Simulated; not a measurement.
# Calculated with an electronic-structure code: MgTl, vacancy hop by nudged elastic band

Launch command:

```bash
dft run input.yaml --threads 4 --pin off --max-ram 8192MiB --backend cpu --events-out ev --progress --plain --runs-dir out
```

The input file (plane waves):

```yaml
crystal:
  lattice:
    - [7.254628, 0.0, 0.0]
    - [0.0, 7.254628, 0.0]
    - [0.0, 0.0, 7.254628]
  atoms:
    - { symbol: Mg, position: [0.00247318, -0.00332688, 0.00079366] }
    - { symbol: Tl, position: [0.25004737, 0.25257298, 0.24568945] }
    - { symbol: Mg, position: [0.000658, 0.00127672, 0.49829513] }
    - { symbol: Tl, position: [0.24781623, 0.25169281, 0.74777376] }
    - { symbol: Mg, position: [-0.00080326, 0.50045602, 0.00047997] }
    - { symbol: Tl, position: [0.24960465, 0.75063877, 0.24943182] }
    - { symbol: Mg, position: [0.00064208, 0.50165545, 0.50341907] }
    - { symbol: Tl, position: [0.24908584, 0.75047693, 0.74453387] }
    - { symbol: Mg, position: [0.49729524, 0.0014744, -0.00176031] }
    - { symbol: Tl, position: [0.74376533, 0.24860429, 0.24639192] }
    - { symbol: Mg, position: [0.4992791, 0.00617792, 0.49753481] }
    - { symbol: Tl, position: [0.74646489, 0.25464247, 0.74846643] }
    - { symbol: Tl, position: [0.7451945, 0.74421145, 0.24939813] }
    - { symbol: Mg, position: [0.49948537, 0.50317062, 0.49669435] }
    - { symbol: Tl, position: [0.7493414, 0.74494061, 0.75149889] }
kpoints:
  mp_grid: { grid: [2, 2, 2] }
magnetization:
  spin_polarized: false
scf:
  occupations: { method: fermi_dirac, width: 0.05 }
hamiltonian:
  pseudopotentials: { kind: paw }
  xc: pbe
basis:
  ecutwfc: 420
neb:
  images: 5
  relax_end_points: true
  climbing: true
  f_tol: 0.05
  max_iterations: 40
  order_check: false
  final_atoms:
    - { symbol: Mg, position: [0.00247318, -0.00332688, 0.00079366] }
    - { symbol: Tl, position: [0.25004737, 0.25257298, 0.24568945] }
    - { symbol: Mg, position: [0.000658, 0.00127672, 0.49829513] }
    - { symbol: Tl, position: [0.24781623, 0.25169281, 0.74777376] }
    - { symbol: Mg, position: [-0.49714175, 0.49975295, -0.00233704] }
    - { symbol: Tl, position: [0.24960465, 0.75063877, 0.24943182] }
    - { symbol: Mg, position: [0.00064208, 0.50165545, 0.50341907] }
    - { symbol: Tl, position: [0.24908584, 0.75047693, 0.74453387] }
    - { symbol: Mg, position: [0.49729524, 0.0014744, -0.00176031] }
    - { symbol: Tl, position: [0.74376533, 0.24860429, 0.24639192] }
    - { symbol: Mg, position: [0.4992791, 0.00617792, 0.49753481] }
    - { symbol: Tl, position: [0.74646489, 0.25464247, 0.74846643] }
    - { symbol: Tl, position: [0.7451945, 0.74421145, 0.24939813] }
    - { symbol: Mg, position: [0.49948537, 0.50317062, 0.49669435] }
    - { symbol: Tl, position: [0.7493414, 0.74494061, 0.75149889] }
```

Origin of the cell: a database entry, scaled a little.

The cell is 2×2×2 cells of MgTl with one Mg taken out; atom 5 (Mg) hops into the empty site, 3.60 Å away before the end points are relaxed. All atoms were shaken by about 0.02 Å first.

Output (shortened):

```
Warning: neb: disabling space-group detection — the band's intermediate images generally break the endpoint symmetry, so no spatial operation reduces the k-mesh or symmetrises the density, ex […]
Pseudopotentials: kind: paw
Pseudopotential: Mg, paw, valence charge 10, recommended cutoff 420 eV (normal), Mg.paw
Pseudopotential: Tl, paw, valence charge 13, recommended cutoff 420 eV (normal), Tl.paw
Functional definition: PBE
  exchange = pbe_x(kappa = kappa, mu = beta*pi^2/3)
  correlation = pbe_c(beta = beta)
parallel-image band execution: 4 concurrent image workers
NEB image 0
Crystal: 15 atoms, lattice volume = 381.808 Å³
Basis set: ecut = 420 eV, 7441 PW (Γ), exchange–correlation on 100×100×100 points (8 copies of the dense FFT grid, shifted against one another)
Bands: 105, of which v1, the nominal top of the filled ones, is band 87 counted from 1 (86 counted from 0)
[… 6 lines left out …]
Initial density: superposition of atomic densities (neutral atoms: chi_scale 0, normalization atom), corrected by the library's trained network
Functional: x = pbe(κ = 0.804, μ = 0.219515), c = pbe(β = 0.066725)
SCF iter   1: F=—  HF=-105018.692608 eV  Δρ=1.62e-3  dr2=2.82e-2  defer=24
SCF iter   2: F=—  HF=-105018.691636 eV  Δρ=1.29e-3  dr2=1.28e-2  defer=55
SCF iter   3: F=—  HF=-105018.689662 eV  Δρ=4.86e-4  dr2=2.27e-3  defer=55
[… 2 lines left out …]
SCF iter   6: F=—  HF=-105018.688854 eV  Δρ=2.02e-5  dr2=2.07e-6  defer=55
SCF iter   7: F=—  HF=-105018.688854 eV  Δρ=5.02e-6  dr2=1.45e-7  defer=55
SCF iter   8: F=-105018.688854 eV  HF=-105018.688854 eV  Δρ=1.70e-6  dr2=2.34e-8
NEB iter   1: max|band force component| = 2.552e0 eV/Å  barrier→ = 3.7533 eV  barrier← = 3.7534 eV  Δτ_max = 0.2000 Å  (57 SCF iters)
NEB iter   2: max|band force component| = 1.032e0 eV/Å  barrier→ = 1.8125 eV  barrier← = 1.8126 eV  Δτ_max = 0.1481 Å  (42 SCF iters)
NEB iter   3: max|band force component| = 4.670e-1 eV/Å  barrier→ = 1.1441 eV  barrier← = 1.1442 eV  CI = image 3  Δτ_max = 0.1958 Å  (38 SCF iters)
NEB iter   4: max|band force component| = 3.366e-1 eV/Å  barrier→ = 0.8643 eV  barrier← = 0.8644 eV  CI = image 3  Δτ_max = 0.0940 Å  (36 SCF iters)
NEB iter   5: max|band force component| = 1.212e-1 eV/Å  barrier→ = 0.8539 eV  barrier← = 0.8541 eV  CI = image 3  Δτ_max = 0.0283 Å  (31 SCF iters)
NEB iter   6: max|band force component| = 3.106e-2 eV/Å  barrier→ = 0.8504 eV  barrier← = 0.8505 eV  CI = image 3  Δτ_max = 0.0524 Å  (31 SCF iters)
NEB iter   7: max|band force component| = 6.762e-2 eV/Å  barrier→ = 0.8477 eV  barrier← = 0.8479 eV  CI = image 3  Δτ_max = 0.0499 Å  (7 SCF iters)
NEB iter   8: max|band force component| = 2.437e-2 eV/Å  barrier→ = 0.8467 eV  barrier← = 0.8469 eV  CI = image 3  Δτ_max = 0.0000 Å  (30 SCF iters)
--- NEB band (7 images, 8 band iterations, 272 SCF iterations, 149 more in tests of the images' electronic states and relaxations of end points) ---
  forward barrier  = 0.846731 eV
  backward barrier = 0.846869 eV
  lagrangian_above_aufbau_ev (what the smearing adds, to first order; not taken off the barriers): saddle image -0.037418 eV, end points -0.024019 and -0.024318 eV
  climbing image's point = of an order that was not read
  energies are F+E_penalty+E_count in eV, relative to image 0
  image     s (Å)  Δ vs image 0  max|band force component| (eV/Å)
      0    0.0000      0.000000                                 —
      1    0.9285      0.260103                          2.321e-2
      2    1.8569      0.552510                          2.030e-2
  *   3    2.7855      0.846731                          8.606e-3
      4    3.7124      0.549960                          2.253e-2
      5    4.6391      0.255964                          2.437e-2
      6    5.5660     -0.000138                                 —
```

The converged band:

```
image  path over all atoms (Å)  ΔF (eV)   Mg x     y  z (Å)
    0                     0.00    0.000  -0.01  3.63  -0.01
    1                     0.93    0.260  -0.37  3.63  -0.01
    2                     1.86    0.553  -0.97  3.64  -0.01
    3                     2.79    0.847  -1.83  3.65  -0.01
    4                     3.71    0.550  -2.68  3.64  -0.01
    5                     4.64    0.256  -3.27  3.63  -0.01
    6                     5.57    0.000  -3.63  3.63  -0.01
```

Relaxed start, forces in eV/Å:

```xyz
15
Lattice="7.255 0.000 0.000 0.000 7.255 0.000 0.000 0.000 7.255" Properties=species:S:1:pos:R:3:forces:R:3 pbc="T T T" image=0
Mg   -0.007    0.004   -0.009   -0.001    0.000    0.003
Tl    2.272    2.284    1.338   -0.002    0.007   -0.006
Mg   -0.010    0.014    3.609    0.000   -0.002    0.002
Tl    1.646    1.661    5.276   -0.001   -0.002   -0.004
Mg   -0.009    3.633   -0.010   -0.001   -0.002    0.003
Tl    1.645    5.600    1.963    0.001    0.003    0.004
Mg   -0.012    3.629    3.614    0.001   -0.003    0.002
Tl    2.276    4.972    5.903    0.006    0.001    0.003
Mg    3.618    0.003   -0.012   -0.001    0.001   -0.002
Tl    5.580    1.661    1.956    0.004   -0.004    0.006
Mg    3.616    0.000    3.624    0.001    0.002   -0.004
Tl    4.964    2.287    5.899   -0.005    0.004    0.002
Tl    4.962    4.978    1.334   -0.003   -0.006   -0.005
Mg    3.618    3.633    3.618    0.000    0.000   -0.001
Tl    5.598    5.605    5.271    0.001    0.002   -0.001
```

Highest image (3), forces in eV/Å:

```xyz
15
Lattice="7.255 0.000 0.000 0.000 7.255 0.000 0.000 0.000 7.255" Properties=species:S:1:pos:R:3:forces:R:3 pbc="T T T" image=3
Mg   -0.016   -0.002   -0.006    0.002   -0.002    0.001
Tl    2.233    2.058    1.550    0.003    0.000   -0.003
Mg    0.343    0.004    3.608    0.002    0.000   -0.002
Tl    1.372    2.071    5.690   -0.003    0.001    0.004
Mg   -1.826    3.645   -0.009    0.000    0.003    0.000
Tl    1.379    5.173    1.540    0.000   -0.009   -0.006
Mg   -0.018    3.633    3.620    0.002    0.001    0.003
Tl    2.229    5.185    5.681    0.000   -0.008    0.004
Mg    3.632   -0.003   -0.016   -0.002   -0.003   -0.001
Tl    5.806    1.622    2.002   -0.002    0.006   -0.003
Mg    3.270    0.006    3.625   -0.001    0.001    0.002
Tl    5.061    1.624    5.229    0.002    0.007    0.004
Tl    5.062    5.658    2.014    0.004    0.001   -0.002
Mg    3.626    3.632    3.610   -0.002    0.001   -0.004
Tl    5.805    5.656    5.224   -0.004    0.002    0.002
```

Relaxed end, forces in eV/Å:

```xyz
15
Lattice="7.255 0.000 0.000 0.000 7.255 0.000 0.000 0.000 7.255" Properties=species:S:1:pos:R:3:forces:R:3 pbc="T T T" image=6
Mg   -0.008    0.004   -0.011    0.000    0.000    0.000
Tl    1.964    1.656    1.956   -0.002    0.002   -0.001
Mg   -0.009    0.004    3.613    0.000    0.000    0.001
Tl    1.336    2.289    5.900   -0.001    0.000    0.001
Mg   -3.635    3.632   -0.011    0.000    0.000    0.000
Tl    1.332    4.971    1.328    0.000    0.000    0.000
Mg   -0.007    3.632    3.616    0.000    0.000    0.000
Tl    1.965    5.607    5.268   -0.002   -0.002    0.002
Mg    3.623    0.001   -0.013   -0.001    0.000    0.000
Tl    5.904    2.288    1.332    0.001    0.001   -0.001
Mg    3.622    0.010    3.618   -0.001   -0.001   -0.001
Tl    5.279    1.662    5.273    0.001    0.001    0.002
Tl    5.270    5.600    1.965    0.002   -0.001   -0.003
Mg    3.615    3.628    3.617    0.001    0.000    0.000
Tl    5.906    4.973    5.902    0.000    0.000    0.000
```

Barrier of this path: 0.85 eV forwards, 0.85 eV backwards, after 8 band iterations.

Caveats: no spin-orbit coupling, though heavy elements are present; the k mesh is coarse if the cell is a metal; a small cell with a neutral vacancy and no spin, whose shape can make like sites unlike; the cell is held at a rescaled volume, and strain moves barriers; the hop was drawn among near neighbours and need not be the easiest path; few images and a loose tolerance, and neither the top nor the ends were tested for their order; another atom moves far along the path.

Time: 9.1 min on 4 threads of Arm Neoverse N1, with other jobs on the host, peak memory 2.1 GiB, from the program's own first density.
